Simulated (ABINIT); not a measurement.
Crystal: HfPd.

```
Hf Pd
1.0
     3.30558    0.00000    0.00000
     0.00000    3.30558    0.00000
     0.00000    0.00000    3.30558
Hf Pd
1 1
Direct
  0.00000 0.00000 0.00000
  0.50000 0.50000 0.50000
```

The cell comes from a database or a generator and needn't be the stable form of this composition.

Base run:

```yaml
Program: ABINIT 10.8.3 (patched build)
Functional: LDA
Potentials_or_basis: JTH PAW LDA v2.0
Cutoff: 626 eV
k_mesh: 10 × 10 × 10
Occupations: fermi-dirac, width 0.05 eV
Spin: no spin polarisation
```

Its results: band gap on the k mesh none (metal or under the smearing width); pressure -8.5 GPa.

Question: The run is repeated on the same cell with these changes: k mesh from 10 × 10 × 10 to 8 × 8 × 8. What comes out?

Answer: Band gap on the k mesh none (metal or under the smearing width); pressure -8.1 GPa.

Caveats: spin-orbit coupling is left out, which moves the levels of the heavy elements (some runs).

Wall times with 2 atoms in the input: LDA single point, 82 s; LDA band structure, 92 s. They ran on one thread of Arm Neoverse V1. Launch command: `abinit run.abi > log 2>&1`. Each time covers all that its run computed. The hosts were shared with other jobs.
